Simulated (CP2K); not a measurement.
**MnSe in CP2K: convergence with rel cutoff ry**

Input of the first run (rel cutoff ry 20); the others differ in this setting and in those tied to it:

Contents of mnse_converge.inp:

```
&GLOBAL
  PROJECT mnse_converge
  RUN_TYPE ENERGY_FORCE
  PRINT_LEVEL LOW
&END GLOBAL
&FORCE_EVAL
  METHOD QS
  STRESS_TENSOR ANALYTICAL
  &DFT
    BASIS_SET_FILE_NAME BASIS_MOLOPT_UZH
    POTENTIAL_FILE_NAME POTENTIAL_UZH
    UKS T
    MULTIPLICITY 6
    &MGRID
      CUTOFF 675
      REL_CUTOFF 20
      NGRIDS 4
    &END MGRID
    &QS
      METHOD GPW
      EPS_DEFAULT 1.0E-10
    &END QS
    &KPOINTS
      SCHEME MONKHORST-PACK 6 6 6
      GAMMA_CENTERED T
      SYMMETRY T
      SYMMETRY_BACKEND SPGLIB
    &END KPOINTS
    &SCF
      SCF_GUESS ATOMIC
      EPS_SCF 1.0E-6
      MAX_SCF 150
      ADDED_MOS 13 18
      CHOLESKY OFF
      EPS_EIGVAL 1.0E-7
      &DIAGONALIZATION ON
        ALGORITHM STANDARD
      &END DIAGONALIZATION
      &MIXING ON
        METHOD BROYDEN_MIXING
        ALPHA 0.2
        BETA 1.5
        NBUFFER 10
      &END MIXING
      &SMEAR ON
        METHOD FERMI_DIRAC
        ELECTRONIC_TEMPERATURE [K] 580.226
      &END SMEAR
    &END SCF
    &XC
      &XC_FUNCTIONAL
        &MGGA_X_R2SCAN
        &END MGGA_X_R2SCAN
        &MGGA_C_R2SCAN
        &END MGGA_C_R2SCAN
      &END XC_FUNCTIONAL
    &END XC
    &PRINT
      &KPOINTS ON
      &END KPOINTS
      &MULLIKEN ON
      &END MULLIKEN
      &MO ON
        ENERGIES T
        OCCUPATION_NUMBERS T
        &EACH
          QS_SCF 0
        &END EACH
        ADD_LAST NUMERIC
      &END MO
    &END PRINT
  &END DFT
  &SUBSYS
    &CELL
      A 4.1153614665 0.0000000000 0.0000000000
      B 2.0576807333 3.5640075757 0.0000000000
      C 2.0576807333 1.1880025252 3.3601785667
      PERIODIC XYZ
    &END CELL
    &COORD
      Se  6.1253533912 3.5439350850 2.4949023442
      Mn  0.0089447381 0.0288957854 0.0243411335
    &END COORD
    &KIND Se
      BASIS_SET TZVP-MOLOPT-SCAN-GTH-q6
      POTENTIAL GTH-SCAN-q6
    &END KIND
    &KIND Mn
      BASIS_SET TZVP-MOLOPT-SCAN-GTH-q15
      POTENTIAL GTH-SCAN-q15
      MAGNETIZATION 4.0
    &END KIND
    &PRINT
      &ATOMIC_COORDINATES ON
      &END ATOMIC_COORDINATES
      &CELL ON
      &END CELL
    &END PRINT
  &END SUBSYS
  &PRINT
    &FORCES ON
    &END FORCES
    &STRESS_TENSOR ON
    &END STRESS_TENSOR
  &END PRINT
&END FORCE_EVAL
```

Potentials or basis: POTENTIAL_UZH Se GTH-SCAN-q6, Mn GTH-SCAN-q15; TZVP-MOLOPT-SCAN-GTH basis.

Command:

```sh
$ OMP_NUM_THREADS=1 cp2k.psmp -i mnse_converge.inp -o mnse_converge.out
```

The cell isn't the ideal one: atoms moved at random, drawn with an rms of 0.1 Å.

Hardware: 1 thread of Intel(R) Xeon(R) Platinum 8375C CPU @ 2.90GHz (Ice Lake), on a shared host.

Question: The values tried are 20, 30, 40, 50, 60, 80, 100, loosest first. From which on does the pressure stay within 0.1 GPa of the tightest run that finished?

Answer: From 30 on.

```csv
rel cutoff ry,"energy less the tightest run, at zero smearing (meV/atom)",pressure (GPa),SCF cycles,CPU time (s),peak memory (GiB)
20,-8.92,5.25,28,330,0.78
30,-0.16,4.45,61,710,0.78
40,-0.05,4.44,49,620,0.77
50,0.00,4.43,31,430,0.77
60,0.00,4.43,31,460,0.77
80,0.00,4.43,31,510,0.77
100,timed out after 270 s,-,-,-,-
```

Against the tightest run, the energy stays within 1 meV/atom from 30 on. The tightest run that finished is the yardstick and may itself not be fully converged.

Caveat, for the tightest run too: the magnetic or orbital state may not be the lowest; the basis of atomic orbitals isn't converged, which shifts pressures, moduli and gaps; a cell with one magnetic atom can't hold antiferromagnetic order, which such compounds often take.
